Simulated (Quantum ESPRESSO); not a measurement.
A calculation with Quantum ESPRESSO 7.5 of SrTl (ASE script, Cartesian positions):

Contents of run.py:

```python
import numpy as np
from ase.calculators.espresso import Espresso, EspressoProfile
from ase.io import read

atoms = read('SrTl.xyz')

input_data = {
    'control': {'calculation': 'scf', 'prefix': 'pwscf', 'outdir': './tmp', 'tprnfor': True, 'tstress': True, 'disk_io': 'nowf'},
    'system': {'ecutwfc': 55.0, 'ecutrho': 440.0, 'nbnd': 18, 'occupations': 'smearing', 'smearing': 'fd', 'degauss': 0.00367493},
    'electrons': {'conv_thr': 4e-10, 'electron_maxstep': 120, 'mixing_beta': 0.5},
}
pseudopotentials = {'Tl': 'Tl_pbe_v1.2.uspp.F.UPF', 'Sr': 'Sr_pbe_v1.uspp.F.UPF'}
profile = EspressoProfile(command='pw.x', pseudo_dir='pseudo')
dft = Espresso(profile=profile, input_data=input_data, pseudopotentials=pseudopotentials, kpts=(7, 7, 7), koffset=(0, 0, 0))
atoms.calc = dft

print(f'energy {atoms.get_potential_energy():.8f} eV')
print('forces (eV/A)')
print(np.round(atoms.get_forces(), 6))
print('stress (eV/A^3, Voigt)')
print(np.round(atoms.get_stress(), 8))
print(f'Fermi level {dft.get_fermi_level():.4f} eV')
```

Contents of SrTl.xyz:

```xyz
2
Lattice="4.0320000000 0.0000000000 0.0000000000 0.0000000000 4.0320000000 0.0000000000 0.0000000000 0.0000000000 4.0320000000" Properties=species:S:1:pos:R:3 pbc="T T T"
Sr     3.8472858547      0.1225900570      3.8379270989
Tl     2.2007141453      1.8934099430      2.2100729011
```

Potentials or basis: SSSP 1.3 efficiency PBE.

Launch:

```bash
$ OMP_NUM_THREADS=1 python run.py
```

**Question.** Write the same calculation in another form: native input, structure typed inline.

**Answer.** As run:

pw.in

```
&CONTROL
  calculation = 'scf'
  prefix = 'pwscf'
  outdir = './tmp'
  pseudo_dir = './pseudo'
  tprnfor = .true.
  tstress = .true.
  disk_io = 'nowf'
/
&SYSTEM
  ibrav = 0
  nat = 2
  ntyp = 2
  ecutwfc = 55
  ecutrho = 440
  nbnd = 18
  occupations = 'smearing'
  smearing = 'fd'
  degauss = 0.00367493
/
&ELECTRONS
  conv_thr = 4d-10
  electron_maxstep = 120
  mixing_beta = 0.5
/
ATOMIC_SPECIES
Sr    87.6200 Sr_pbe_v1.uspp.F.UPF
Tl   204.3800 Tl_pbe_v1.2.uspp.F.UPF
CELL_PARAMETERS angstrom
   4.0320000000    0.0000000000    0.0000000000
   0.0000000000    4.0320000000    0.0000000000
   0.0000000000    0.0000000000    4.0320000000
ATOMIC_POSITIONS crystal
Sr     0.9541879600    0.0304042800    0.9518668400
Tl     0.5458120400    0.4695957200    0.5481331600
K_POINTS automatic
7 7 7 0 0 0
```

Potentials or basis: SSSP 1.3 efficiency PBE.

Run with:

```bash
$ OMP_NUM_THREADS=1 pw.x -in pw.in > pw.out
```

Both were run:

|  | ASE script, Cartesian positions | native input, structure typed inline |
| --- | --- | --- |
| Pressure | 4.2 GPa | 4.2 GPa |
| Largest force | 1.809 eV/Å | 1.809 eV/Å |
| Band gap on the k mesh | none (metal or under the smearing width) | none (metal or under the smearing width) |

Keys that steer only the numerical path or the files written may differ.

Caveat: forces of over 1 eV/Å show positions far from the minimum, so gaps and moduli don't describe the material at rest.

Of two timed runs behind this (PBE single point; inputs of 2 atoms), the shorter took 96 s of wall time and the longer 97 s, on one thread of Intel Xeon Platinum 8488C (Sapphire Rapids). The hosts were shared, so the times are rough.
